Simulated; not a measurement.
Tl₂S — ³³S nuclear quadrupole resonance

Cell: an entry of the Crystallography Open Database (COD) whose atoms were relaxed with PBE, the cell held.

```cif
data_Tl2S
_symmetry_space_group_name_H-M 'R3:H'
_symmetry_Int_Tables_number 146
_cell_length_a 12.1500
_cell_length_b 12.1500
_cell_length_c 18.1900
_cell_angle_alpha 90.000
_cell_angle_beta 90.000
_cell_angle_gamma 120.000
loop_
_atom_site_label
_atom_site_type_symbol
_atom_site_symmetry_multiplicity
_atom_site_Wyckoff_symbol
_atom_site_fract_x
_atom_site_fract_y
_atom_site_fract_z
Tl1 Tl 9 b 0.4585 0.8674 0.5897
Tl4 Tl 9 b 0.8027 0.5756 0.5695
Tl7 Tl 9 b 0.1412 0.2404 0.5661
Tl10 Tl 9 b 0.5766 0.7737 0.7727
Tl13 Tl 9 b 0.2044 0.0806 0.4175
Tl16 Tl 9 b 0.2014 0.0769 0.7517
S19 S 3 a 0.0000 0.0000 0.0375
S20 S 3 a 0.0000 0.0000 0.3060
S21 S 3 a 0.0000 0.0000 0.6382
S22 S 9 b 0.6685 0.9928 0.3597
S25 S 9 b 0.3329 0.9914 0.6478
```

One atom of each set is listed; the run and its k-mesh use a cell of 27 atoms with edges of 9.27, 9.27, 9.27 Å.

All values are calculated (DFT, PBE, plane waves and PAW, scalar-relativistic, 420 eV cutoff, Γ-centred 3×3×3 k-points, Fermi–Dirac smearing 0.02 eV), not measured.

³³S: I = 3/2, Q = -69.40 mb (year-2017 value). Static lattice, zero field.

Q: At which frequencies do the ³³S NQR lines lie?

A: For I = 3/2 there is one line, ν = (|C_Q|/2)(1 + η²/3)^½.

```
site  atoms  V_zz (10²¹ V/m²)  C_Q (MHz)     η  line frequencies (MHz)
 S19      1             -1.34       2.24  0.00                    1.12
 S20      1             -1.38       2.31  0.00                    1.16
 S21      1             -0.88       1.47  0.00                   0.736
 S22      3             -1.85       3.10  0.41                    1.59
 S25      3             -1.47       2.46  0.27                    1.24
```

An axis of threefold or higher order runs through S19, S20 and S21, so V_zz lies along it and η is zero.

Without spin–orbit coupling the gradients at and beside Tl can be off by some per cent, at some sites by more. With a gap of 1.0 eV on this mesh, small gradients can still move by 0.1 × 10²¹ V/m² or more as the k-mesh gets denser.

Run time: the run behind this (27 atoms in its input) took 4.5 min of wall time on one thread of Intel Xeon Platinum 8259CL (Skylake/Cascade Lake). Command: `dft run input.yaml --threads 1 --pin off --max-ram 3072MiB --backend cpu --events-out ev --progress --plain --runs-dir out`. The host was shared with other jobs. The program was a development build.
